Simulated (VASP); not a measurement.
# LiO (P6_3/mmc) in VASP: notebook

The runs below take LiO through single point, with PBEsol.

All numbers are computed with VASP 6.6.1; they aren't measurements. Logs are shortened: lines on timing, memory, paths and dates and some standing lists are left out, and cuts for length are marked.

## Step 1: Starting point

The structure is hexagonal, space group P6_3/mmc (No. 194). Conventional cell: a = 3.123 Å, b = 3.123 Å, c = 7.552 Å, α = 90.00°, β = 90.00°, γ = 120.00°. Around Li (site symmetry -3m) lie 6 O at 2.12 Å. Li (site symmetry -6m2) has 6 O at 1.96 Å as nearest neighbours. O (site symmetry 3m) is surrounded by 1 O at 1.53 Å.

The cell comes from a database or a generator and needn't be the stable form of this composition.

## Step 2: Single point, PBEsol

Contents of INCAR:

```
ALGO = Fast
EDIFF = 1E-7
ENCUT = 700
GGA = PS
ISIF = 2
ISMEAR = 0
LASPH = True
LCHARG = True
LELF = True
LREAL = False
LVHAR = True
LWAVE = False
NELM = 80
PREC = Accurate
SIGMA = 0.02
```

Contents of KPOINTS:

```
k-points
0
Gamma
  12 12 4
```

Contents of POSCAR:

```
LiO
1.0
    3.1226400000      0.0000000000      0.0000000000
   -1.5613200000      2.7042900000      0.0000000000
    0.0000000000      0.0000000000      7.5517800000
Li O
4 4
Direct
    0.0000000000      0.0000000000      0.0000000000
    0.0000000000      0.0000000000      0.5000000000
    0.3333300000      0.6666700000      0.2500000000
    0.6666700000      0.3333300000      0.7500000000
    0.3333300000      0.6666700000      0.6486700000
    0.6666700000      0.3333300000      0.1486700000
    0.6666700000      0.3333300000      0.3513300000
    0.3333300000      0.6666700000      0.8513300000
```

Potentials or basis: VASP PAW PBE potentials, release 64 (Li_sv, O).

Started as:

```bash
$ cat potpaw_PBE.64/Li_sv/POTCAR potpaw_PBE.64/O/POTCAR > POTCAR
$ mpirun -np 1 vasp_std > vasp.out
```

OUTCAR:

```text
EDIFF = 1E-7
   ENCUT = 700
   GGA = PS
   ISIF = 2
   ISMEAR = 0
   LASPH = True
   LREAL = False
   NELM = 80
   PREC = Accurate

 ion  position               nearest neighbor table
   1  0.000  0.000  0.000-   6 2.12   8 2.12   6 2.12   8 2.12   6 2.12   8 2.12
   2  0.000  0.000  0.500-   5 2.12   7 2.12   7 2.12   5 2.12   7 2.12   5 2.12
   3  0.333  0.667  0.250-   6 1.96   7 1.96   6 1.96   7 1.96   6 1.96   7 1.96
   4  0.667  0.333  0.750-   5 1.96   8 1.96   5 1.96   8 1.96   5 1.96   8 1.96
   5  0.333  0.667  0.649-   8 1.53   4 1.96   4 1.96   4 1.96   2 2.12   2 2.12   2 2.12
   6  0.667  0.333  0.149-   7 1.53   3 1.96   3 1.96   3 1.96   1 2.12   1 2.12   1 2.12
   7  0.667  0.333  0.351-   6 1.53   3 1.96   3 1.96   3 1.96   2 2.12   2 2.12   2 2.12
   8  0.333  0.667  0.851-   5 1.53   4 1.96   4 1.96   4 1.96   1 2.12   1 2.12   1 2.12

  LATTYP: Found a hexagonal cell.
 ALAT       =     3.1226400000
 C/A-ratio  =     2.4183959726

  Lattice vectors:

 A1 = (   3.1226400000,   0.0000000000,   0.0000000000)
 A2 = (  -1.5613200000,   2.7042900000,   0.0000000000)
 A3 = (   0.0000000000,   0.0000000000,   7.5517800000)

Analysis of symmetry for initial positions (statically):
=====================================================================
 Subroutine PRICEL returns:
 Original cell was already a primitive cell.

 Routine SETGRP: Setting up the symmetry group for a
 hexagonal supercell.

 Subroutine GETGRP returns: Found  8 space group operations
 (whereof  4 operations were pure point group operations)
 out of a pool of 24 trial point group operations.

The static configuration has the point symmetry C_2h.
 The point group associated with its full space group is D_2h.

Analysis of symmetry for dynamics (positions and initial velocities):
=====================================================================
 Subroutine PRICEL returns:
 Original cell was already a primitive cell.

 Routine SETGRP: Setting up the symmetry group for a
 hexagonal supercell.

 Subroutine GETGRP returns: Found  8 space group operations
 (whereof  4 operations were pure point group operations)
 out of a pool of 24 trial point group operations.

The dynamic configuration has the point symmetry C_2h.
 The point group associated with its full space group is D_2h.

 Subroutine INISYM returns: Found  8 space group operations
 (whereof  4 operations are pure point group operations),
 and found     1 'primitive' translations

----------------------------------------------------------------------------------------

                                     Primitive cell

  volume of cell :      63.7712

  direct lattice vectors                    reciprocal lattice vectors
     3.122640000  0.000000000  0.000000000     0.320241847  0.184891413  0.000000000
    -1.561320000  2.704290000  0.000000000     0.000000000  0.369782827  0.000000000
     0.000000000  0.000000000  7.551780000     0.000000000  0.000000000  0.132419112

  length of vectors
     3.122640000  3.122643839  7.551780000     0.369783281  0.369782827  0.132419112

  position of ions in fractional coordinates (direct lattice)
     0.000000000  0.000000000  0.000000000
     0.000000000  0.000000000  0.500000000
     0.333330000  0.666670000  0.250000000
     0.666670000  0.333330000  0.750000000
     0.333330000  0.666670000  0.648670000
     0.666670000  0.333330000  0.148670000
     0.666670000  0.333330000  0.351330000
     0.333330000  0.666670000  0.851330000

  ion indices of the primitive-cell ions
   primitive index   ion index
                 1           1
                 2           2
                 3           3
                 4           4
                 5           5
                 6           6
                 7           7
                 8           8

----------------------------------------------------------------------------------------

 KPOINTS: k-points

Automatic generation of k-mesh.
 Grid dimensions read from file:
 generate k-points for:   12   12    4

 Generating k-lattice:

  Cartesian coordinates                     Fractional coordinates (reciprocal lattice)
     0.026686821  0.015407618  0.000000000     0.083333333  0.000000000  0.000000000
     0.000000000  0.030815236  0.000000000     0.000000000  0.083333333  0.000000000
     0.000000000  0.000000000  0.033104778     0.000000000  0.000000000  0.250000000

  Length of vectors
     0.030815273  0.030815236  0.033104778

  Shift w.r.t. Gamma in fractional coordinates (k-lattice)
     0.000000000  0.000000000  0.000000000

 Subroutine IBZKPT returns following result:
 ===========================================

 Found    129 irreducible k-points:

 Following reciprocal coordinates:
            Coordinates               Weight
  0.000000  0.000000  0.000000      1.000000
  0.083333  0.000000  0.000000      4.000000
 -0.083333  0.083333  0.000000      2.000000
  0.166667  0.000000  0.000000      4.000000
 -0.166667  0.166667  0.000000      2.000000
  0.250000  0.000000  0.000000      4.000000
[... 16 lines left out ...]
 -0.083333  0.416667  0.000000      4.000000
 -0.416667  0.333333  0.000000      4.000000
 [... further k-points ...]
   k-points           NKPTS =    129   k-points in BZ     NKDIM =    129   number of bands    NBANDS=     23
   number of dos      NEDOS =    301   number of ions     NIONS =      8
   total plane-waves  NPLWV =  54880
   dimension x,y,z NGX =    28 NGY =   28 NGZ =   70
   dimension x,y,z NGXF=    56 NGYF=   56 NGZF=  140
   ions per type =               4   4
   NGX,Y,Z   is equivalent  to a cutoff of  14.91, 14.91, 15.41 a.u.
   NGXF,Y,Z  is equivalent  to a cutoff of  29.81, 29.81, 30.82 a.u.
 SYSTEM =  unknown system
   PREC   = accura    normal or accurate (medium, high low for compatibility)
   ISTART =      0    job   : 0-new  1-cont  2-samecut
   ICHARG =      2    charge: 1-file 2-atom 10-const
   ISPIN  =      1    spin polarized calculation?
   LNONCOLLINEAR =      F non collinear calculations
   LSORBIT =      F    spin-orbit coupling
   LASPH  =      T    aspherical Exc in radial PAW
   ENCUT  =  700.0 eV  51.45 Ry    7.17 a.u.   6.74  6.74 16.29*2*pi/ulx,y,z
   NELM   =     80;   NELMIN=  2; NELMDL= -5     # of ELM steps
   EDIFF  = 0.1E-06   stopping-criterion for ELM
   LREAL  =      F    real-space projection
   EDIFFG = 0.1E-05   stopping-criterion for IOM
   NSW    =      0    number of steps for IOM
   IBRION =     -1    ionic relax: 0-MD 1-quasi-New 2-CG
   NFREE  =      0    steps in history (QN), initial steepest desc. (CG)
   ISIF   =      2    stress and relaxation
   ISYM   =      2    0-nonsym 1-usesym 2-fastsym
   POTIM  = 0.5000    time-step for ionic-motion
   TEBEG  =    0.0;   TEEND  =   0.0 temperature during run
   PSTRESS=    0.0 pullay stress
   NELECT =      36.0000    total number of electrons
   NUPDOWN=      -1.0000    fix difference up-down
   EMIN   =  10.00;   EMAX   =-10.00  energy-range for DOS
   EFERMI =   0.00;   METHOD = LEGACY
   ISMEAR =     0;   SIGMA  =   0.02  broadening in eV -4-tet -1-fermi 0-gaus
   EFERMI_NEDOS =   21; number of points for ismear=-14 and -15
   IALGO  =     68    algorithm
   IMIX   =      4    mixing-type and parameters
     AMIX     =   0.40;   BMIX     =  1.00
     AMIX_MAG =   1.60;   BMIX_MAG =  1.00
  volume/ion in A,a.u.               =       7.97        53.79
  Fermi-wavevector in a.u.,A,eV,Ry     =   1.353009  2.556817 24.907295  1.830635
  Thomas-Fermi vector in A             =   2.480301
   LORBIT       =      0    0 simple, 1 ext, 2 COOP (PROOUT), +10 PAW based schemes
   GGA     = PS    functional components
   LHFCALC =     F    Hartree Fock is set to
   AEXX    =    0.0000 exact exchange contribution
   IVDW    =     0    specifies the selected vdW correction
   LEPSILON=     F    determine dielectric tensor
   LRPA    =     F    only Hartree local field effects (RPA)
 non-spin polarized calculation
 RMM-DIIS sequential band-by-band and
 Gauss-broadening in eV      SIGMA  =   0.02
  energy-cutoff  :      700.00
  volume of cell :       63.77
 maximum number of plane-waves:      2709
   NGX = 13   NGY = 13   NGZ = 33

 number of electron      36.0000003 magnetization

 Free energy of the ion-electron system (eV)
  ---------------------------------------------------
  ext. energy  EPLUGINS =         0.00000000
  ---------------------------------------------------
  free energy    TOTEN  =       -40.35297265 eV

  energy without entropy =      -40.35297265  energy(sigma->0) =      -40.35297265

 E-fermi :   2.7582     XC(G=0): -10.4522

 val. band max:        2.6752305646   @ k =   0.0833   0.0000   0.0000
 cond. band min:       4.7968483988   @ k =   0.0000   0.0000   0.0000
 fundamental gap:      2.1216178342
 Fermi energy:         2.7582436709

 k-point     1 :       0.0000    0.0000    0.0000
  band No.  band energies     occupation
      1     -40.6498      2.00000
      2     -40.6354      2.00000
      3     -40.3580      2.00000
      4     -40.3449      2.00000
      5     -18.1712      2.00000
      6     -17.9701      2.00000
[... 15 lines left out ...]
     22       9.2878      0.00000
     23      11.5638      0.00000

 k-point     2 :       0.0833    0.0000    0.0000
  band No.  band energies     occupation
      1     -40.6479      2.00000
      2     -40.6345      2.00000
      3     -40.3563      2.00000
      4     -40.3441      2.00000
      5     -18.1604      2.00000
      6     -17.9631      2.00000
[... 15 lines left out ...]
     22       9.4341      0.00000
     23      11.7180      0.00000

 k-point     3 :      -0.0833    0.0833    0.0000
  band No.  band energies     occupation
      1     -40.6479      2.00000
      2     -40.6345      2.00000
      3     -40.3563      2.00000
      4     -40.3441      2.00000
      5     -18.1604      2.00000
      6     -17.9631      2.00000
[... 15 lines left out ...]
     22       9.4341      0.00000
     23      11.7698      0.00000
[... 495 lines left out ...]
 k-point    23 :      -0.0833    0.4167    0.0000
  band No.  band energies     occupation
      1     -40.6259      2.00000
      2     -40.6225      2.00000
      3     -40.3359      2.00000
      4     -40.3333      2.00000
      5     -18.0064      2.00000
      6     -17.8891      2.00000
[... 15 lines left out ...]
     22      11.2670      0.00000
     23      13.0165      0.00000

 k-point    24 :      -0.4167    0.3333    0.0000
  band No.  band energies     occupation
      1     -40.6259      2.00000
      2     -40.6225      2.00000
      3     -40.3359      2.00000
      4     -40.3333      2.00000
      5     -18.0064      2.00000
      6     -17.8891      2.00000
[... 15 lines left out ...]
     22      11.2670      0.00000
     23      13.0820      0.00000

 [... further k-points ...]
[... 5 lines left out ...]
  --------------------------------------------------------------------------------------
  -------------------------------------------------------------------------------------
  Total       -0.0559224     -0.0557494     -0.0337036      0.0001500      0.0000000      0.0000000
  in kB       -1.4049848     -1.4006382     -0.8467646      0.0037682      0.0000000      0.0000000
  external PRESSURE =      -1.2174625 kB  Pullay stress =       0.0000000 kB

 VOLUME and BASIS-vectors are now :
 -----------------------------------------------------------------------------
  energy-cutoff  :      700.00
  volume of cell :       63.77
      direct lattice vectors                 reciprocal lattice vectors
     3.122640000  0.000000000  0.000000000     0.320241847  0.184891413  0.000000000
    -1.561320000  2.704290000  0.000000000     0.000000000  0.369782827  0.000000000
     0.000000000  0.000000000  7.551780000     0.000000000  0.000000000  0.132419112

 POSITION                                       TOTAL-FORCE (eV/Angst)
 -----------------------------------------------------------------------------------
      0.00000      0.00000      0.00000        -0.000000      0.000000      0.000000
      0.00000      0.00000      3.77589        -0.000000      0.000000      0.000000
     -0.00002      1.80287      1.88794         0.000161     -0.000093      0.000000
      1.56134      0.90142      5.66383        -0.000161      0.000093      0.000000
     -0.00002      1.80287      4.89861         0.000087     -0.000050      0.008322
      1.56134      0.90142      1.12272        -0.000087      0.000050      0.008322
      1.56134      0.90142      2.65317        -0.000087      0.000050     -0.008322
     -0.00002      1.80287      6.42906         0.000087     -0.000050     -0.008322
 -----------------------------------------------------------------------------------
    total drift:                                0.000000      0.000000      0.000000

  FREE ENERGIE OF THE ION-ELECTRON SYSTEM (eV)
  ---------------------------------------------------
  free  energy   TOTEN  =       -40.3529726544 eV

  energy  without entropy=      -40.3529726544  energy(sigma->0) =      -40.35297265
```

Wall time 13 min (1 thread of Intel Xeon Platinum 8488C (Sapphire Rapids), shared host); peak memory 0.37 GiB.

What came out:

```
Free energy            : -40.3530 eV
Pressure               : -0.1 GPa
Largest force          : 0.008 eV/Å
Band gap on the k mesh : 2.12 eV, indirect (least direct gap 2.13 eV)
```

Forces on the atoms (eV/Å):
```
Li   0.000  0.000  0.000
Li   0.000  0.000  0.000
Li   0.000  0.000  0.000
Li   0.000  0.000  0.000
O    0.000  0.000  0.008
O    0.000  0.000  0.008
O    0.000  0.000 -0.008
O    0.000  0.000 -0.008
```

Levels at points of the mesh, in eV from the valence-band top:
| k point | band 14 | band 15 | band 16 | band 17 | band 18 | band 19 | band 20 | band 21 | band 22 | band 23 |
| --- | --- | --- | --- | --- | --- | --- | --- | --- | --- | --- |
| (0.00, 0.00, 0.00) | -3.39 | -0.29 | -0.29 | -0.01 | -0.01 | 2.12 | 4.39 | 6.01 | 6.61 | 8.89 |
| (0.50, 0.00, 0.00) | -3.89 | -2.31 | -2.20 | -1.03 | -0.14 | 3.00 | 3.98 | 7.69 | 8.71 | 10.39 |
| (0.50, 0.50, 0.00) | -3.89 | -2.31 | -2.20 | -1.03 | -0.14 | 3.00 | 3.98 | 7.69 | 8.72 | 10.41 |
| (0.00, 0.00, 0.50) | -3.48 | -0.15 | -0.15 | -0.15 | -0.15 | 3.29 | 3.29 | 6.53 | 6.53 | 8.44 |
| (0.50, 0.00, 0.50) | -4.16 | -1.98 | -1.98 | -0.56 | -0.56 | 3.28 | 3.28 | 8.29 | 8.29 | 10.39 |
| (0.50, 0.50, 0.50) | -4.16 | -1.98 | -1.98 | -0.56 | -0.56 | 3.28 | 3.28 | 8.29 | 8.29 | 10.39 |

Caveat: the PAW data sets were made with another functional, which shifts forces and pressure a little.

## Step 3: Single point, PBEsol

Changes to INCAR since step 2:

```diff
@@ -2,3 +2,3 @@
 EDIFF = 1E-7
-ENCUT = 700
+ENCUT = 520
 GGA = PS
```

Contents of KPOINTS:

```
k-points
0
Gamma
  15 15 6
```

POSCAR is that of step 2.

Potentials or basis: VASP PAW PBE potentials, release 64 (Li_sv, O).

Started as:

```bash
$ cat potpaw_PBE.64/Li_sv/POTCAR potpaw_PBE.64/O/POTCAR > POTCAR
$ mpirun -np 1 vasp_std > vasp.out
```

Run time: 8.4 min. Hardware: 1 thread of Intel Xeon Platinum 8488C (Sapphire Rapids), shared host; peak memory 0.37 GiB.

Results (log left out):

```yaml
Free_energy: -40.3323 eV
Largest_force: 0.014 eV/Å
Band_gap_on_the_k_mesh: 2.12 eV, indirect (least direct gap 2.13 eV)
```

Forces in eV/Å, atoms in the order of the input:
```
Li   0.000  0.000  0.000
Li   0.000  0.000  0.000
Li   0.000  0.000  0.000
Li   0.000  0.000  0.000
O    0.000  0.000 -0.014
O    0.000  0.000 -0.014
O    0.000  0.000  0.014
O    0.000  0.000  0.014
```

Levels at points of the mesh, in eV from the valence-band top:
```tsv
k point	band 14	band 15	band 16	band 17	band 18	band 19	band 20	band 21	band 22	band 23
(0.00, 0.00, 0.00)	-3.39	-0.29	-0.29	-0.01	-0.01	2.12	4.39	6.01	6.62	8.87
(0.00, 0.00, 0.50)	-3.48	-0.15	-0.15	-0.15	-0.15	3.29	3.29	6.53	6.53	8.44
```

Caveat: the cutoff is under 1.25 times the usual one of these potentials, so pressure, stress and relaxed cells hold a basis-set (Pulay) error; the PAW data sets were made with another functional, which shifts forces and pressure a little; an odd mesh through Γ misses points on the zone boundary, where band edges often lie. PBEsol gaps usually lie below the measured ones, often by a third to a half.

## Step 4: Single point, PBEsol

Changes to INCAR since step 3:

```diff
@@ -14,2 +14,2 @@
 PREC = Accurate
-SIGMA = 0.02
+SIGMA = 0.5
```

Contents of KPOINTS:

```
k-points
0
Gamma
  12 12 4
```

POSCAR is that of step 3.

Started as:

```bash
$ cat potpaw_PBE.64/Li_sv/POTCAR potpaw_PBE.64/O/POTCAR > POTCAR
$ mpirun -np 1 vasp_std > vasp.out
```

Run time: 5.1 min. Hardware: 1 thread of Intel Xeon Platinum 8488C (Sapphire Rapids), shared host; peak memory 0.26 GiB.

Results (log left out):

* Free energy: -40.3323 eV
* Largest force: 0.015 eV/Å
* Band gap on the k mesh: 2.12 eV, indirect (least direct gap 2.13 eV)

Forces in eV/Å, atoms in the order of the input:
```
Li   0.000  0.000  0.000
Li   0.000  0.000  0.000
Li   0.000  0.000  0.000
Li   0.000  0.000  0.000
O    0.000  0.000 -0.015
O    0.000  0.000 -0.015
O    0.000  0.000  0.015
O    0.000  0.000  0.015
```

Levels at points of the mesh, in eV from the valence-band top:
| k point | band 16 | band 17 | band 18 | band 19 | band 20 | band 21 |
| --- | --- | --- | --- | --- | --- | --- |
| (0.00, 0.00, 0.00) | -0.29 | -0.01 | -0.01 | 2.12 | 4.39 | 6.01 |
| (0.50, 0.00, 0.00) | -2.20 | -1.03 | -0.14 | 3.00 | 3.98 | 7.69 |
| (0.50, 0.50, 0.00) | -2.20 | -1.03 | -0.14 | 3.00 | 3.98 | 7.69 |
| (0.00, 0.00, 0.50) | -0.15 | -0.15 | -0.15 | 3.29 | 3.29 | 6.53 |
| (0.50, 0.00, 0.50) | -1.98 | -0.56 | -0.56 | 3.28 | 3.28 | 8.29 |
| (0.50, 0.50, 0.50) | -1.98 | -0.56 | -0.56 | 3.28 | 3.28 | 8.29 |

Caveat: the cutoff is under 1.25 times the usual one of these potentials, so pressure, stress and relaxed cells hold a basis-set (Pulay) error; the PAW data sets were made with another functional, which shifts forces and pressure a little.

## Step 5: Summary

```csv
k mesh,cutoff (eV),smearing,gap on the mesh (eV),largest force (eV/Å)
12 × 12 × 4,700,gaussian 0.02 eV,2.12,0.01
15 × 15 × 6,520,gaussian 0.02 eV,2.12,0.01
12 × 12 × 4,520,gaussian 0.5 eV,2.12,0.01
```

Alike in all rows: task single point; level PBEsol; potentials or basis VASP PAW PBE potentials, release 64 (Li_sv, O); no spin polarisation; cell as given.

On the cell as given the gap runs from 2.12 eV (PBEsol) to 2.12 eV (PBEsol); the meshes differ, which moves gaps too.

Caveats: the PAW data sets were made with another functional, which shifts forces and pressure a little; the cutoff is under 1.25 times the usual one of these potentials, so pressure, stress and relaxed cells hold a basis-set (Pulay) error (some runs); an odd mesh through Γ misses points on the zone boundary, where band edges often lie (some runs).

Total energies depend on the potentials used, so only differences within one code and one set of settings carry meaning.
